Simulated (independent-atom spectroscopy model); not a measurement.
## MgTi₂O₄: electron backscattering and penetration

Material: MgTi₂O₄, density 4.02 g/cm³ (from a cell in the Crystallography Open Database). Monte Carlo simulation with 6000 electron tracks, free-atom Dirac elastic cross sections and the Joy-Luo stopping power; no straggling, secondaries or channelling.

Input settings:

```yaml
task: "sem"
elements: ["Mg", "Ti", "O"]
counts: [1, 2, 4]
density: 4.02   # g/cm^3
beam_energy: [7, 20, 30]   # keV
tilt: 0   # deg
```

Beam tilt 0° from the normal.

```
beam (keV)  backscatter coefficient  mean exit energy / beam energy  depth holding 99 % of tracks (nm)  median deposition depth (nm)  radius holding 90 % of exits (nm)
         7                     0.19                            0.62                                370                           130                                220
        20                     0.16                            0.61                               2200                           810                               1300
        30                     0.16                            0.61                               4400                          1600                               2700
```

Run: 1.8 s of CPU time on 1 thread of Intel(R) Xeon(R) Processor @ 2.60GHz (shared host), peak memory 0.87 GiB.
